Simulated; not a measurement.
## Cd2TeSe under changes of volume

One of the cells (32.025 Å³/atom); the others are scaled copies at fixed shape and fractional positions:

```
CELL_PARAMETERS angstrom
4.49985 0.00000 0.00000
0.00000 4.49985 0.00000
0.00000 0.00000 6.32643
ATOMIC_POSITIONS crystal
Te 0.00000 0.00000 0.50000
Cd 0.00000 0.50000 0.23232
Cd 0.50000 0.00000 0.76768
Se 0.50000 0.50000 0.00000
```

The cell comes from a database or a generator and needn't be the stable form of this composition.

* Program: an electronic-structure code
* Functional: PBE
* Potentials or basis: built-in PAW
* Cutoff: 420 eV (not typed: the program's choice for these potentials)
* k mesh: 6 × 6 × 4
* Occupations: fermi-dirac, width 0.05 eV
* Spin: no spin polarisation

```tsv
volume (Å³/atom)	energy over the lowest point (meV/atom)	pressure (GPa)	gap on the mesh (eV)	largest force (eV/Å)
30.104	34.30	4.3	0.59	0.022
30.744	19.46	3.1	0.54	0.009
31.385	?	?	?	?
32.025	2.77	1.1	0.46	0.012
32.666	0.00	0.3	0.41	0.021
33.306	0.45	-0.5	0.37	0.029
33.947	3.76	-1.2	0.33	0.036
```

Q: What does the run at 31.385 Å³/atom give?

A: Energy over the lowest point 9.12 meV/atom; pressure 2.1 GPa; gap on the mesh 0.50 eV; largest force 0.002 eV/Å.

Worked out: A Birch-Murnaghan fit of order 3 (a polynomial in V^(-2/3)) to the other rows has its minimum at 32.89 Å³/atom with B0 = V·E''(V) = 40 GPa and B' = 4.8 at fixed shape and positions, which overstates the stiffness. It gives 9.10 meV/atom at 31.385 Å³/atom, against the run's 9.12, and -dE/dV = 2.1 GPa, against 2.1. A straight line through the other rows of the gap, of slope -2.16 eV per unit of ln V (its deformation potential), gives 0.50 eV, against the run's 0.50.

Energies are extrapolated to zero smearing.

Caveats: spin-orbit coupling is left out, which moves the levels of the heavy elements.

Run times: 7 timed runs behind this (PBE single point; inputs of 4 atoms) took 5 to 8.6 s of wall time each (median 5.9 s), on 2 threads of Intel Xeon Platinum 8488C (Sapphire Rapids). Launch command: `dft run input.yaml --threads 2 --pin off --max-ram 5120MiB --backend cpu --events-out ev --progress --plain --runs-dir out`. The hosts were shared, so the times are rough. The program was a development build.
